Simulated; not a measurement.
# Compressing Fe2C: a fit and a missing row

Fe2C, Pnnm, a = 4.270 Å, b = 4.709 Å, c = 2.816 Å. The structure is a COD entry; whether it is the stable form wasn't checked. The program: PBE, PAW, 420 eV, Γ-centred 8×8×12 mesh on 6 atoms, Gaussian smearing 0.10 eV; collinear spin, largest moment 1.6 μB. Shape and atoms are relaxed at each volume; pressure is positive in compression.

| V (Å³/atom) | P (GPa) |
| --- | --- |
| 8.303 | ? |
| 8.586 | 26.09 |
| 8.869 | 15.85 |
| 9.152 | 7.28 |
| 9.435 | -0.02 |
| 9.718 | -6.28 |
| 10.001 | -11.51 |
| 10.378 | -17.18 |

Problem. Take V0 = 9.435 Å³/atom, count pressures from its P0 = -0.02 GPa, fit the third-order Birch–Murnaghan form to the other rows, and predict the missing pressure.

Solution. With the Eulerian strain f = ½[(V0/V)^(2/3) − 1] and y = (P − P0)/[3f(1 + 2f)^(5/2)], the form is the line y = B0 + 1.5 B0 (B0′ − 4) f. Rows (f, y): 0.03244, 229.3; 0.02105, 226.7; 0.01025, 225.7; -0.00975, 224.8; -0.01905, 221.6; -0.03077, 217.9. Means f = 0.0006950, y = 224.33; Σ(Δf)² = 0.003002, ΣΔfΔy = 0.4704; the slope is their ratio. y = 224.2 + 156.7 f GPa, so B0 = 224.2 GPa and B0′ = 4 + 2 × (156.7)/(3 × 224.2) = 4.47. At V = 8.303, f = 0.04447, y = 231.17 and P = 38.14 GPa. The run gave 38.65 GPa, so the fit is 0.51 GPa too low, 0.91 % of the span of the series, against an rms of 0.06 GPa on the fitted rows. The row lies outside the fitted range. A fourth-order term fitted to the same rows gives P = 37.74 GPa at this row's volume (the line 38.14, the run 38.65), no gain. The records add, with no proof that it causes the miss: the largest moment runs from 1.25 to 1.76 μB along the series.

The largest moment runs from 1.25 to 1.76 μB along the series, so B0 and B0′ hold the change of the moment too.

Only parallel moments were tried here.

Cost: 8 runs of about 34 core-minutes in all, on Arm Neoverse V2 (shared hosts).